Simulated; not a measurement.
TlPd3 under changes of volume

One of the cells (16.588 Å³/atom); the others are scaled copies at fixed shape and fractional positions:

```xyz
4
Lattice="-2.0904 2.0904 3.7962 2.0904 -2.0904 3.7962 2.0904 2.0904 -3.7962" Properties=species:S:1:pos:R:3 pbc="T T T"
Tl    0.0000    0.0000    0.0000
Pd    2.0904    0.0000    1.8981
Pd    0.0000    2.0904    1.8981
Pd    0.0000    0.0000    3.7962
```

The cell comes from a database or a generator and needn't be the stable form of this composition.

```yaml
Program: an electronic-structure code
Functional: PBE
Potentials_or_basis: built-in PAW
Cutoff: "420 eV (not typed: the program's choice for these potentials)"
k_mesh: 9 × 9 × 9
Occupations: fermi-dirac, width 0.05 eV
Spin: no spin polarisation
```

| volume (Å³/atom) | energy over the lowest point (meV/atom) | pressure (GPa) |
| --- | --- | --- |
| 15.592 | ? | ? |
| 15.924 | 33.18 | 10.6 |
| 16.256 | 15.17 | 6.9 |
| 16.588 | 4.40 | 3.6 |
| 16.919 | 0.00 | 0.7 |
| 17.251 | 1.21 | -1.8 |
| 17.583 | 7.35 | -4.0 |

**Question.** What does the run at 15.592 Å³/atom give?

**Answer.** Energy over the lowest point 59.42 meV/atom; pressure 14.8 GPa.

Worked out: A Birch-Murnaghan fit of order 3 (a polynomial in V^(-2/3)) to the other rows has its minimum at 17.01 Å³/atom with B0 = V·E''(V) = 134 GPa and B' = 5.5 at fixed shape and positions, which overstates the stiffness. It gives 59.41 meV/atom at 15.592 Å³/atom, against the run's 59.42, and -dE/dV = 14.8 GPa, against 14.8.

Energies are extrapolated to zero smearing.

Time and hardware: 7 timed runs behind this (PBE single point; inputs of 4 atoms) took 5.9 to 9.3 s of wall time each (median 7.3 s), on 2 threads of Intel Xeon at 2.7 GHz. Launch command: `dft run input.yaml --threads 2 --pin off --max-ram 5120MiB --backend cpu --events-out ev --progress --plain --runs-dir out`. The hosts were shared, and the program was a development build.
